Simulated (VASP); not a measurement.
# SiGe (P6_3mc) in VASP: notebook

The runs below take SiGe through single point, atomic charges, with vdW-DF2, BLYP+D3, HSE06.

Program: VASP 6.6.1. These are calculated values, not measurements. Logs are shortened: lines on timing, memory, paths and dates and some standing lists are left out, and cuts for length are marked.

**1. The structure**

The structure is hexagonal, space group P6_3mc (No. 186). The conventional cell has a = 3.904 Å, b = 3.904 Å, c = 6.451 Å, α = 90.00°, β = 90.00°, γ = 120.00°. Ge (site symmetry 3m) has 4 Si at 2.40 to 2.41 Å as nearest neighbours. Around Si (site symmetry 3m) lie 4 Ge at 2.40 to 2.41 Å.

The cell comes from a database or a generator and needn't be the stable form of this composition.

**2. Single point, vdW-DF2 (atoms moved at random, drawn with an rms of 0.1 Å)**

Input file run.py:

```python
from ase.calculators.vasp import Vasp
from ase.dft.bandgap import bandgap
from ase.io import read

atoms = read('SiGe.cif')
calc = Vasp(
    directory='calc',
    xc='vdw-df2',
    pp='PBE',
    setups='recommended',
    prec='Accurate',
    encut=520,
    ediff=1e-06,
    ismear=-1,
    sigma=0.02,
    lreal=False,
    lasph=True,
    nelm=100,
    algo='Normal',
    isif=2,
    lwave=False,
    lcharg=False,
    kpts=[8, 8, 4],
    gamma=True,
    nbands=26,
)
atoms.calc = calc

print('energy (eV):', atoms.get_potential_energy())
print('free energy (eV):', atoms.get_potential_energy(force_consistent=True))
print('forces (eV/A):')
print(atoms.get_forces())
print('stress (eV/A^3, Voigt):', atoms.get_stress())
print('Fermi level (eV):', calc.get_fermi_level())
gap, top, bottom = bandgap(calc)
print('band gap (eV):', gap, 'from (spin, k, band)', top, 'to', bottom)
```

Input file SiGe.cif:

```cif
data_SiGe
_cell_length_a 3.90445130
_cell_length_b 3.90445130
_cell_length_c 6.45078300
_cell_angle_alpha 90.00000000
_cell_angle_beta 90.00000000
_cell_angle_gamma 120.00000000
_space_group_name_H-M_alt 'P1'
_space_group_name_Hall 'P 1'
_space_group_IT_number 1
loop_
_space_group_symop_operation_xyz
'x,y,z'
loop_
_atom_site_label
_atom_site_type_symbol
_atom_site_symmetry_multiplicity
_atom_site_Wyckoff_symbol
_atom_site_fract_x
_atom_site_fract_y
_atom_site_fract_z
_atom_site_occupancy
Ge1 Ge 1 a 0.3353150000 0.6585020000 -0.0079690000 1
Ge2 Ge 1 a 0.6680880000 0.3408210000 0.4998140000 1
Si1 Si 1 a 0.3107510000 0.6871690000 0.3751690000 1
Si2 Si 1 a 0.6675530000 0.3179070000 0.8853250000 1
```

Potentials or basis: VASP PAW PBE potentials, release 64 (Ge_d, Si).

Run with:

```console
$ python run.py
```

Output:

```text
<dir> UserWarning: vdW has been enabled, however no location for the vdw_kernel.bindat file has been specified. Set ASE_VASP_VDW environment variable to copy the vdW kernel.
  warnings.warn(
energy (eV): -8.53697766
free energy (eV): -8.53698582
forces (eV/A):
[[ 0.02104532 -0.28962541  1.11512953]
 [-1.28872403  0.33291752  0.60487304]
 [ 1.40132546 -0.43547203 -0.49620145]
 [-0.13364675  0.39217992 -1.22380112]]
stress (eV/A^3, Voigt): [-0.04849945 -0.06145075 -0.0312285  -0.00021135  0.00673055 -0.01223116]
Fermi level (eV): 5.92031736
band gap (eV): 0.19340000000000046 from (spin, k, band) (0, np.int64(0), np.int64(17)) to (0, np.int64(12), np.int64(18))
```

OUTCAR:

```text
ENCUT = 520.000000
   EDIFF = 1.00e-06
   GGA = ML
   PREC = Accurate
   ISIF = 2
   ISMEAR = -1
   NELM = 100
   LASPH = .TRUE.
   LREAL = .FALSE.

 ion  position               nearest neighbor table
   1  0.335  0.659  0.992-   4 2.33   4 2.36   4 2.38   3 2.48
   2  0.668  0.341  0.500-   3 2.32   3 2.35   4 2.49   3 2.51
   3  0.311  0.687  0.375-   2 2.32   2 2.35   1 2.48   2 2.51
   4  0.668  0.318  0.885-   1 2.33   1 2.36   1 2.38   2 2.49

  LATTYP: Found a hexagonal cell.
 ALAT       =     3.9044513000
 C/A-ratio  =     1.6521612140

  Lattice vectors:

 A1 = (   3.9044513000,   0.0000000000,   0.0000000000)
 A2 = (  -1.9522256500,   3.3813540136,   0.0000000000)
 A3 = (   0.0000000000,   0.0000000000,   6.4507830000)

Analysis of symmetry for initial positions (statically):
=====================================================================
 Subroutine PRICEL returns:
 Original cell was already a primitive cell.

 Routine SETGRP: Setting up the symmetry group for a
 hexagonal supercell.

 Subroutine GETGRP returns: Found  1 space group operations
 (whereof  1 operations were pure point group operations)
 out of a pool of 24 trial point group operations.

The static configuration has the point symmetry C_1 .

Analysis of symmetry for dynamics (positions and initial velocities):
=====================================================================
 Subroutine PRICEL returns:
 Original cell was already a primitive cell.

 Routine SETGRP: Setting up the symmetry group for a
 hexagonal supercell.

 Subroutine GETGRP returns: Found  1 space group operations
 (whereof  1 operations were pure point group operations)
 out of a pool of 24 trial point group operations.

The dynamic configuration has the point symmetry C_1 .

 Subroutine INISYM returns: Found  1 space group operations
 (whereof  1 operations are pure point group operations),
 and found     1 'primitive' translations

----------------------------------------------------------------------------------------

                                     Primitive cell

  volume of cell :      85.1654

  direct lattice vectors                    reciprocal lattice vectors
     3.904451300  0.000000000  0.000000000     0.256117934  0.147869758  0.000000000
    -1.952225650  3.381354014  0.000000000     0.000000000  0.295739516  0.000000000
     0.000000000  0.000000000  6.450783000     0.000000000  0.000000000  0.155019941

  length of vectors
     3.904451300  3.904451300  6.450783000     0.295739516  0.295739516  0.155019941

  position of ions in fractional coordinates (direct lattice)
     0.335315000  0.658502000  0.992031000
     0.668088000  0.340821000  0.499814000
     0.310751000  0.687169000  0.375169000
     0.667553000  0.317907000  0.885325000

  ion indices of the primitive-cell ions
   primitive index   ion index
                 1           1
                 2           2
                 3           3
                 4           4

----------------------------------------------------------------------------------------

 KPOINTS: KPOINTS created by Atomic Simulation Env

Automatic generation of k-mesh.
 Grid dimensions read from file:
[... 23 lines left out ...]
  0.125000  0.000000  0.000000      2.000000
  0.000000  0.125000  0.000000      2.000000
 -0.125000  0.125000  0.000000      2.000000
  0.250000  0.000000  0.000000      2.000000
  0.000000  0.250000  0.000000      2.000000
[... 16 lines left out ...]
  0.375000  0.125000  0.000000      2.000000
 -0.125000  0.500000  0.000000      2.000000
 [... further k-points ...]
   k-points           NKPTS =    132   k-points in BZ     NKDIM =    132   number of bands    NBANDS=     26
   number of dos      NEDOS =    301   number of ions     NIONS =      4
   total plane-waves  NPLWV =  43200
   dimension x,y,z NGX =    30 NGY =   30 NGZ =   48
   dimension x,y,z NGXF=    60 NGYF=   60 NGZF=   96
   ions per type =               2   2
   NGX,Y,Z   is equivalent  to a cutoff of  12.77, 12.77, 12.37 a.u.
   NGXF,Y,Z  is equivalent  to a cutoff of  25.55, 25.55, 24.74 a.u.
 SYSTEM =  unknown system
   PREC   = accura    normal or accurate (medium, high low for compatibility)
   ISTART =      0    job   : 0-new  1-cont  2-samecut
   ICHARG =      2    charge: 1-file 2-atom 10-const
   ISPIN  =      1    spin polarized calculation?
   LNONCOLLINEAR =      F non collinear calculations
   LSORBIT =      F    spin-orbit coupling
   LASPH  =      T    aspherical Exc in radial PAW
   ENCUT  =  520.0 eV  38.22 Ry    6.18 a.u.   7.26  7.26 11.99*2*pi/ulx,y,z
   NELM   =    100;   NELMIN=  2; NELMDL= -5     # of ELM steps
   EDIFF  = 0.1E-05   stopping-criterion for ELM
   LREAL  =      F    real-space projection
   EDIFFG = 0.1E-04   stopping-criterion for IOM
   NSW    =      0    number of steps for IOM
   IBRION =     -1    ionic relax: 0-MD 1-quasi-New 2-CG
   NFREE  =      0    steps in history (QN), initial steepest desc. (CG)
   ISIF   =      2    stress and relaxation
   ISYM   =      2    0-nonsym 1-usesym 2-fastsym
   POTIM  = 0.5000    time-step for ionic-motion
   TEBEG  =    0.0;   TEEND  =   0.0 temperature during run
   PSTRESS=    0.0 pullay stress
   NELECT =      36.0000    total number of electrons
   NUPDOWN=      -1.0000    fix difference up-down
   EMIN   =  10.00;   EMAX   =-10.00  energy-range for DOS
   EFERMI =   0.00;   METHOD = LEGACY
   ISMEAR =    -1;   SIGMA  =   0.02  broadening in eV -4-tet -1-fermi 0-gaus
   EFERMI_NEDOS =   21; number of points for ismear=-14 and -15
   IALGO  =     38    algorithm
   IMIX   =      4    mixing-type and parameters
     AMIX     =   0.40;   BMIX     =  1.00
     AMIX_MAG =   1.60;   BMIX_MAG =  1.00
  volume/ion in A,a.u.               =      21.29       143.68
  Fermi-wavevector in a.u.,A,eV,Ry     =   1.228631  2.321775 20.538443  1.509533
  Thomas-Fermi vector in A             =   2.363549
   LORBIT       =      0    0 simple, 1 ext, 2 COOP (PROOUT), +10 PAW based schemes
   GGA     = ML    functional components
   LHFCALC =     F    Hartree Fock is set to
   AEXX    =    0.0000 exact exchange contribution
   IVDW_NL    =     1    kernel type
   BPARAM     = 6.3000
   IVDW    =     0    specifies the selected vdW correction
   LEPSILON=     F    determine dielectric tensor
   LRPA    =     F    only Hartree local field effects (RPA)
 non-spin polarized calculation
  energy-cutoff  :      520.00
  volume of cell :       85.17
 maximum number of plane-waves:      2316
 NGX is ok and might be reduce to    30
   NGX = 15   NGY = 15   NGZ = 23

 number of electron      35.9999996 magnetization

 Free energy of the ion-electron system (eV)
  ---------------------------------------------------
  ext. energy  EPLUGINS =         0.00000000
  ---------------------------------------------------
  free energy    TOTEN  =        -8.53698582 eV

  energy without entropy =       -8.53696950  energy(sigma->0) =       -8.53697766

 E-fermi :   5.9203     XC(G=0):  -9.4223

 val. band max:        5.8254906017   @ k =   0.0000   0.0000   0.0000
 cond. band min:       6.0188654862   @ k =   0.5000   0.5000   0.0000
 fundamental gap:      0.1933748846
 Fermi energy:         5.9203173607

 k-point     1 :       0.0000    0.0000    0.0000
  band No.  band energies     occupation
      1     -18.9979      2.00000
      2     -18.9948      2.00000
      3     -18.9911      2.00000
      4     -18.9656      2.00000
      5     -18.9653      2.00000
      6     -18.7922      2.00000
[... 685 lines left out ...]
     25      12.7170      0.00000
     26      12.9709      0.00000

 [... further k-points ...]

------------------------ aborting loop because EDIFF is reached ----------------------------------------

  FORCE on cell =-STRESS in cart. coord.  units (eV):
  Direction    XX          YY          ZZ          XY          YZ          ZX
  --------------------------------------------------------------------------------------
  -------------------------------------------------------------------------------------
  Total        4.1304719      5.2334740      2.6595862      1.0416705      0.0180011     -0.5732096
  in kB       77.7046781     98.4549526     50.0335797     19.5964715      0.3386457    -10.7835292
  external PRESSURE =      75.3977368 kB  Pullay stress =       0.0000000 kB

 VOLUME and BASIS-vectors are now :
 -----------------------------------------------------------------------------
  energy-cutoff  :      520.00
  volume of cell :       85.17
      direct lattice vectors                 reciprocal lattice vectors
     3.904451300  0.000000000  0.000000000     0.256117934  0.147869758  0.000000000
    -1.952225650  3.381354014  0.000000000     0.000000000  0.295739516  0.000000000
     0.000000000  0.000000000  6.450783000     0.000000000  0.000000000  0.155019941

 POSITION                                       TOTAL-FORCE (eV/Angst)
 -----------------------------------------------------------------------------------
      0.02368      2.22663      6.39938         0.021045     -0.289625      1.115130
      1.94316      1.15244      3.22419        -1.288724      0.332918      0.604873
     -0.12820      2.32356      2.42013         1.401325     -0.435472     -0.496201
      1.98580      1.07496      5.71104        -0.133647      0.392180     -1.223801
 -----------------------------------------------------------------------------------
    total drift:                               -0.000234      0.000461      0.000595

  FREE ENERGIE OF THE ION-ELECTRON SYSTEM (eV)
  ---------------------------------------------------
  free  energy   TOTEN  =        -8.5369858194 eV

  energy  without entropy=       -8.5369695028  energy(sigma->0) =       -8.53697766

Total vdW correction in eV:      6.0850895
```

INCAR:

```text
AGGAC = 0.000000
ENCUT = 520.000000
SIGMA = 0.020000
ZAB_VDW = -1.886700
EDIFF = 1.00e-06
ALGO = Normal
GGA = ML
PREC = Accurate
ISIF = 2
ISMEAR = -1
NBANDS = 26
NELM = 100
LASPH = .TRUE.
LCHARG = .FALSE.
LUSE_VDW = .TRUE.
LWAVE = .FALSE.
LREAL = .FALSE.
```

It took 6.2 min on 1 thread of AMD EPYC 7R13 (Zen 3), shared host; peak memory 0.57 GiB.

What came out:

| Item | Value |
| --- | --- |
| Free energy | -8.5370 eV |
| Pressure | 7.5 GPa |
| Largest force | 1.549 eV/Å |
| Band gap on the k mesh | 0.19 eV, indirect (least direct gap 0.23 eV) |

Forces on the atoms (eV/Å):
```
Ge   0.021 -0.290  1.115
Ge  -1.289  0.333  0.605
Si   1.401 -0.435 -0.496
Si  -0.134  0.392 -1.224
```

Stress tensor (GPa, compression positive):
```
 7.77  1.96 -1.08
 1.96  9.85  0.03
-1.08  0.03  5.00
```

Caveat: the PAW data sets were made with another functional, which shifts forces and pressure a little. A k mesh can miss the band edges.

[end of part 1 of 2]
